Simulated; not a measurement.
Relax this structure to zero stress and force, keeping its symmetry:

```cif
data_structure
_symmetry_space_group_name_H-M 'P 1'
_symmetry_Int_Tables_number 1
_cell_length_a 3.1928
_cell_length_b 3.1928
_cell_length_c 5.4948
_cell_angle_alpha 90.000
_cell_angle_beta 90.000
_cell_angle_gamma 120.000
_cell_volume 48.51
loop_
_atom_site_label
_atom_site_type_symbol
_atom_site_fract_x
_atom_site_fract_y
_atom_site_fract_z
_atom_site_occupancy
Zr1 Zr 0.66667 0.33333 0.74999 1
Zr2 Zr 0.33333 0.66667 0.25001 1
N1 N 0.00000 0.00000 0.00000 1
N2 N 0.00000 0.00000 0.50000 1
```

Level of theory: DFT PBE+D3(BJ), scalar-relativistic, plane waves, PAW.

Settings: cutoff 420 eV, Γ-centred mesh 15×15×8 on the computed 4-atom cell, Gaussian smearing of 0.10 eV; no spin polarisation.

What does it relax to?

The volume goes down by 0.29 Å³/atom to 11.84 Å³/atom, and the energy falls by 5.4 meV/atom. Final structure:
```
CELL_PARAMETERS angstrom
3.16681 0.00000 0.00000
-1.58340 2.74254 0.00000
0.00000 0.00000 5.45282
ATOMIC_POSITIONS crystal
Zr 0.66667 0.33333 0.75000
Zr 0.33333 0.66667 0.25000
N 0.00000 0.00000 0.00000
N 0.00000 0.00000 0.50000
```

Course of the relaxation (steps run on the plane waves of an earlier cell, and the basis is chosen afresh near the end, so energy and pressure can step there; trial steps that raised the energy were taken back; energies are free energies):

```csv
step,E − E_final (meV/atom),P (GPa),V (Å³/atom)
1,5.4,-5.90,12.13
2,1.9,4.37,11.65
3,-0.3,0.10,11.84
4,-0.5,-0.28,11.86
5,-0.6,-0.01,11.84
6,0.0,-0.08,11.84
7,0.0,0.00,11.84
8,0.0,0.00,11.84
```

Cost: 1 run of about 0.91 core-minutes, on Arm Neoverse V1 (shared hosts).